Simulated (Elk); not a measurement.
Core levels of FeS

```xyz
4
Lattice="3.4300 0.0000 0.0000 -1.7150 2.9705 0.0000 0.0000 0.0000 5.7900" Properties=species:S:1:pos:R:3 pbc="T T T"
Fe    0.0000    0.0000    0.0000
Fe    0.0000    0.0000    2.8950
S     0.0000    1.9803    1.4475
S     1.7150    0.9902    4.3425
```

Atoms are numbered in the order listed.

The conventional cell has a = 3.430 Å, b = 3.430 Å, c = 5.790 Å, α = 90.00°, β = 90.00°, γ = 120.00°. Around Fe (atom 1) lie 6 S at 2.45 Å. S (atom 3) has 6 Fe at 2.45 Å as nearest neighbours.

The cell comes from COD entry 1011180, which wasn't checked; take it as a given geometry. It is an old determination, and later ones may differ.

Runs of this kind can end on a higher state of the open shell or of the magnetic order, so this needn't be the ground state of the method.

All numbers below come from Elk 11.2.3 with local patches, DFT, PBE, all-electron APW+lo, Dirac cores, scalar-relativistic bands.

Sampling and basis: a Γ-centred 11×11×6 k mesh, Fermi–Dirac smearing of 0.0816 eV, R·Kmax = 8 on the mean sphere radius, lmax = 10, spin-polarised from start moments Fe1 up, Fe2 up, ending with a cell moment of 5.58 μB; Elk's stock basis has no local orbital for empty d or f shells, so empty levels can lie too high; no run of a second program bears this one out, and levels, gaps and moments can depend on Elk's basis and start.

Levels are Kohn–Sham eigenvalues in eV below the Fermi level. Cores are solved by the Dirac equation on point nuclei, without Breit or QED terms; the bands are scalar-relativistic. These are initial-state values: measured binding energies are usually larger (except deep s levels of the heaviest atoms), while splittings and shifts carry over better.

Fe1 (sphere radius 2.22 bohr, 24.50 e inside): 1s 6991.0, 2s 812.68, 2p1/2 699.81, 2p3/2 687.32
S3 (sphere radius 2.04 bohr, 14.05 e inside): 1s 2400.5, 2s 206.54, 2p1/2 152.16, 2p3/2 150.90

(1) What are the spin–orbit splittings of the core shells of S3?

## Answers

(1) 2p 1.3 eV.

Cost: the Elk run behind this (4 atoms in its input) took 10 min of wall time on one thread of Arm Neoverse V2. Launch command: `OMP_NUM_THREADS=1 elk`. The host was shared with other jobs, which can slow a run.
